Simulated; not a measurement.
**NbIr3: response to strain**

Aim: deform NbIr3 (equal xx and yy strain of +2 %) and compute stress, forces and field gradients with LAPW, PAW and all-electron datasets made for the crystal.

Computed with an electronic-structure code (DFT LDA, scalar-relativistic, unless a step's input says otherwise).

### 1 The structure to begin with

It takes space group Pm-3m (No. 221, cubic). The conventional cell has a = 3.890 Å, b = 3.890 Å, c = 3.890 Å, α = 90.00°, β = 90.00°, γ = 90.00°. Nb (site symmetry m-3m) is surrounded by 12 Ir at 2.75 Å. Around Ir (site symmetry 4/mmm) lie 8 Ir at 2.75 Å and 4 Nb at 2.75 Å.

As a file:

```cif
data_structure
_symmetry_space_group_name_H-M 'P 1'
_symmetry_Int_Tables_number 1
_cell_length_a 3.8900
_cell_length_b 3.8900
_cell_length_c 3.8900
_cell_angle_alpha 90.000
_cell_angle_beta 90.000
_cell_angle_gamma 90.000
_cell_volume 58.86
loop_
_atom_site_label
_atom_site_type_symbol
_atom_site_fract_x
_atom_site_fract_y
_atom_site_fract_z
_atom_site_occupancy
Nb1 Nb 0.00000 0.00000 0.00000 1
Ir1 Ir 0.00000 0.50000 0.50000 1
Ir2 Ir 0.50000 0.00000 0.50000 1
Ir3 Ir 0.50000 0.50000 0.00000 1
```

Atoms are numbered in the order of the input: Nb1, Ir2, Ir3, Ir4.

### 2 After the deformation

Space group Pm-3m before, P4/mmm after.

### 3 LAPW, all electrons

File input.yaml:

```yaml
crystal:
  lattice:
    - [3.9678, 0.0, 0.0]
    - [0.0, 3.9678, 0.0]
    - [0.0, 0.0, 3.89]
  atoms:
    - { symbol: Nb, position: [0.0, 0.0, 0.0] }
    - { symbol: Ir, position: [0.0, 0.5, 0.5] }
    - { symbol: Ir, position: [0.5, 0.0, 0.5] }
    - { symbol: Ir, position: [0.5, 0.5, 0.0] }
kpoints:
  mp_grid: { grid: [9, 9, 9] }
  band_path:
    path:
      - [0.0, 0.0, 0.0]
      - [0.0, 0.5, 0.0]
      - [0.5, 0.5, 0.0]
      - [0.0, 0.0, 0.0]
      - [0.0, 0.0, 0.5]
      - [0.0, 0.5, 0.5]
      - [0.5, 0.5, 0.5]
      - [0.0, 0.0, 0.5]
      - [0.0, 0.5, 0.0]
    npoints: 5
scf:
  occupations: { method: fermi_dirac, width: 0.03 }
hamiltonian:
  xc: lda
  pseudopotentials: { kind: all_electron, lapw: { basis_error: 0.001 } }
output:
  forces: true
  stress: true
  eigenvalues: true
```

Started as:

```sh
> dft run input.yaml --threads 1 --pin off --max-ram 4096MiB --backend cpu --events-out ev --progress --plain --runs-dir out
```

### 4 PAW on the default files

File input.yaml:

```yaml
crystal:
  lattice:
    - [3.9678, 0.0, 0.0]
    - [0.0, 3.9678, 0.0]
    - [0.0, 0.0, 3.89]
  atoms:
    - { symbol: Nb, position: [0.0, 0.0, 0.0] }
    - { symbol: Ir, position: [0.0, 0.5, 0.5] }
    - { symbol: Ir, position: [0.5, 0.0, 0.5] }
    - { symbol: Ir, position: [0.5, 0.5, 0.0] }
kpoints:
  mp_grid: { grid: [9, 9, 9] }
scf:
  occupations: { method: fermi_dirac, width: 0.03 }
hamiltonian:
  xc: lda
  pseudopotentials: { kind: paw }
output:
  forces: true
  stress: true
  eigenvalues: true
  efg: { contact_densities: true }
```

### 5 All-electron PAW on datasets made for the crystal

input.yaml: that of step 4 with these lines changed.

```diff
@@ -16,3 +16,3 @@
   xc: lda
-  pseudopotentials: { kind: paw }
+  pseudopotentials: { kind: all_electron, datasets: crystal }
 output:
```

(Steps that only read results are left out.)

**Question.** What will these runs give? Wanted: pressure; largest shear or deviatoric stress.

The runs gave:

| quantity | value |
| --- | --- |
| pressure | LAPW -19.22, PAW -19.24, crystal datasets -19.22 GPa |
| largest shear or deviatoric stress (LAPW) | 3.77 GPa |

In words: The largest part of the stress beyond the pressure is 3.77 GPa in size, in the zz component; the atoms are carried along and not relaxed. No run of the undeformed cell stands beside it, so pressure and stress hold what the given cell had before the change, as far as its symmetry allows. PAW: stress within 0.03 GPa of LAPW. Crystal datasets: stress within 0.01 GPa of LAPW. Spin-orbit coupling is left out, though the cell holds Ir; in elements this heavy it can shift bands and gaps by tenths of an eV.

Cost: 3 timed runs behind this (inputs of 4 atoms) needed 9.8 s to 4.1 min of wall time each, on one thread of Arm Neoverse V2. The hosts were shared with other jobs. The program was a development build.
